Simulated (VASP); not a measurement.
The system is MgCdTe2.

```xyz
4
Lattice="4.6136 0.0000 0.0000 0.0000 4.6136 0.0000 0.0000 0.0000 6.4905" Properties=species:S:1:pos:R:3 pbc="T T T"
Mg    2.3068    2.3068    3.2452
Cd    0.0000    0.0000    0.0000
Te    0.0000    2.3068    1.6580
Te    2.3068    0.0000    4.8325
```

The cell comes from a database or a generator and needn't be the stable form of this composition.

* Program: VASP 6.6.1
* Task: relaxation of cell and atoms
* Functional: PBE
* Potentials or basis: VASP PAW PBE potentials, release 64 (Mg, Cd, Te)
* Cutoff: 600 eV
* k mesh: 6 × 6 × 4
* Occupations: gaussian, width 0.02 eV
* Spin: no spin polarisation

At the start: pressure 0.9 GPa; volume 34.54 Å³/atom.

How do energy, volume and symmetry change on relaxing?

Over 6 steps the energy falls by 2.3 meV/atom and the volume is 35.37 Å³/atom (+2.4 %); space group P-4m2 (No. 115, to 0.05 Å).

The path:
```csv
step,energy change (eV),largest force (eV/Å),pressure (GPa),volume (Å³)
1,0.0000,0.0584,0.87,138.15
2,-0.0088,0.0217,-0.13,141.94
3,-0.0090,0.0261,0.00,141.45
4,-0.0090,0.0255,-0.02,141.52
5,-0.0090,0.0174,-0.01,141.51
6,-0.0091,0.0002,-0.01,141.47
```

Final structure:
```yaml
crystal:
  lattice:
    - [4.65065, 0.00000, 0.00000]
    - [0.00000, 4.65065, 0.00000]
    - [0.00000, 0.00000, 6.54110]
  atoms:
    - { symbol: Mg, position: [0.50000, 0.50000, 0.50000] }
    - { symbol: Cd, position: [0.00000, 0.00000, 0.00000] }
    - { symbol: Te, position: [0.00000, 0.50000, 0.25644] }
    - { symbol: Te, position: [0.50000, 0.00000, 0.74356] }
```

Cost: the PBE cell relaxation behind this (4 atoms in its input) needed 5.8 min of wall time on one MPI rank of Intel Xeon Platinum 8375C (Ice Lake). Launch command: `mpirun -np 1 vasp_std > vasp.out`. The host was shared, so the time is rough.
